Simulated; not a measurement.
Input and command of a plane-wave DFT calculation:

```yaml
crystal:
  lattice:
    - [-3.2761977589, 0.0, 0.0]
    - [-1.6380988795, -2.837270487, 0.0]
    - [-1.6379350696, -0.9456622533, 12.7317695778]
  atoms:
    - { symbol: Mo, position: [0.1447688583, 0.1447688583, 0.56575] }
    - { symbol: Mo, position: [0.6447521917, 0.6447521917, 0.06575] }
    - { symbol: Se, position: [0.0219557742, 0.0219557742, 0.9342260999] }
    - { symbol: Se, position: [0.5219391076, 0.5219391076, 0.4342260999] }
    - { symbol: Se, position: [0.2675819424, 0.2675819424, 0.1972739001] }
    - { symbol: Se, position: [0.4342652758, 0.4342652758, 0.6972739001] }
basis:
  ecutwfc: 420
kpoints:
  mp_grid: { grid: [9, 9, 2] }
hamiltonian:
  xc: pbe
  dispersion: d3bj
scf:
  occupations: { method: gaussian, width: 0.05 }
output:
  forces: true
  stress: true
  eigenvalues: true
```

```bash
dft run input.yaml --threads 2 --pin off --max-ram 5120MiB --backend cpu --events-out ev --progress --plain --runs-dir out
```

Processor: Intel(R) Xeon(R) 6975P-C (Granite Rapids), 2 threads, on a host shared with other jobs.

Task: Estimate time, memory and problem size.

Result: About 6.6 s on 2 threads of Intel(R) Xeon(R) 6975P-C (Granite Rapids), with other jobs on the host, peak memory 0.57 GiB. It solves 56 bands at 50 k points (the mesh reduced by the symmetry that the task leaves, which can be less than the crystal's) with about 2359 plane waves, in 8 SCF iterations.
